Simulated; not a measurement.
# PaBr$_{4}$: single run

The input file (plane waves):

```yaml
crystal:
  lattice:
    - [-4.472925, 4.472925, 4.033439]
    - [4.472925, -4.472925, 4.033439]
    - [4.472925, 4.472925, -4.033439]
  atoms:
    - { symbol: Br, position: [0.361, 0.804, 0.557] }
    - { symbol: Br, position: [0.804, 0.747, 0.443] }
    - { symbol: Br, position: [0.747, 0.804, 0.943] }
    - { symbol: Br, position: [0.804, 0.361, 0.057] }
    - { symbol: Br, position: [0.639, 0.196, 0.443] }
    - { symbol: Br, position: [0.196, 0.639, 0.943] }
    - { symbol: Br, position: [0.253, 0.196, 0.057] }
    - { symbol: Br, position: [0.196, 0.253, 0.557] }
    - { symbol: Pa, position: [0.125, 0.875, 0.25] }
    - { symbol: Pa, position: [0.875, 0.125, 0.75] }
  symmetry: { tolerance: 0.0003 }
kpoints:
  mp_grid: { grid: [3, 3, 3], shift: [0, 0, 0], kspacing: 0.3 }
magnetization:
  spin_polarized: false
scf:
  occupations: { method: fermi_dirac }
  max_iter: 50
hamiltonian:
  pseudopotentials: { kind: paw }
  xc: pbe
basis:
  ecutwfc: 420
output:
  forces: true
  stress: true
  eigenvalues: true
```

Launch command:

```bash
dft run input.yaml --threads 1 --pin off --max-ram 2560MiB --backend cpu --events-out ev --progress --plain --runs-dir out
```

Origin of the cell: a database entry, scaled a little.

Output:

```
Error: invalid value for `kpoints.mp_grid.kspacing`: mutually exclusive with `grid` — set one or the other
```

Problem. Why did it fail?

Solution. It holds a mesh and a spacing together: `kpoints.mp_grid.kspacing` typed as 0.3. The program refused the input.

Cost: the run behind this (10 atoms in its input) lasted 0.05 s of wall time on one thread (processor not recorded). The program was a development build.
